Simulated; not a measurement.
**Computed properties of TlF**

```xyz
4
Lattice="3.6889 0.0000 0.0000 0.0000 3.6889 0.0000 0.0000 0.0000 6.2236" Properties=species:S:1:pos:R:3 pbc="T T T"
Tl    0.0000    1.8445    4.6314
Tl    1.8445    0.0000    1.5922
F     1.8445    0.0000    5.3786
F     0.0000    1.8445    0.8450
```

Atoms are numbered in the order listed.

Conventional cell: a = 3.689 Å, b = 3.689 Å, c = 6.224 Å, α = 90.00°, β = 90.00°, γ = 90.00°. Around Tl (atom 1) lie 5 F at 2.44 to 2.71 Å. Around F (atom 3) lie 5 Tl at 2.44 to 2.71 Å.

Structure from Materials Project entry mp-557835 (possibly hypothetical), not relaxed further.

Spin–orbit coupling is left out, though it moves levels of the heavy atoms by tenths of an eV or more.

All numbers are computed: DFT, r2SCAN, all-electron LAPW, scalar-relativistic; DFT, r2SCAN, PAW with the program's default frozen-core files, scalar-relativistic; DFT, r2SCAN, all-electron PAW with datasets made for the crystal, scalar-relativistic.

For LAPW: a Γ-centred 8×8×5 k mesh, Fermi–Dirac smearing of 0.02 eV, basis error target 0.5 meV/atom, no spin polarisation. PAW takes a cutoff of 500 eV at this cell (files made with PBE, cores remade for this functional). The crystal-made all-electron datasets (AE datasets) take a cutoff of 280 eV at this cell. The runs share mesh, smearing and spin set-up. Values come from LAPW unless marked.

Spin–orbit coupling is left out, which moves gradients at and beside heavy atoms by some per cent and at worst by a factor of two.

| Quantity | Value |
| --- | --- |
| Largest force | 0.056 eV/Å on Tl1 |
| Bader charges (from the PAW run) | Tl1 +0.80, F3 -0.80 e |
| Stress xx, yy, zz (compression positive) | 0.15, 0.15, -0.02 GPa |
| Smallest direct gap on the path | 3.39 eV |
| Field gradients Vzz (crystal-made datasets) | Tl1 -15.31 (η = 0.00), F3 0.77 (η = 0.00) in 10²¹ V/m² |
| Volume per atom | 142.9 bohr³ |
| Pressure at this cell | 0.09 GPa |

Problem. Give the computed value. Löwdin charges (with 0.06 e of the cell spilling out of the atomic basis, so their sizes and signs hang on that basis).

Solution. Tl1 0.53, F3 -0.50 e.

Problem. Give the computed value. Band gap.

Solution. 3.25 eV, indirect from the line M (0.5, 0.5, 0)–Γ to the line Z (0, 0, 0.5)–R (0, 0.5, 0.5).

Timing: 3 timed runs behind this (inputs of 4 atoms) took 45 s to 2.3 min of wall time each, on one thread (processor not recorded). The program was a development build.
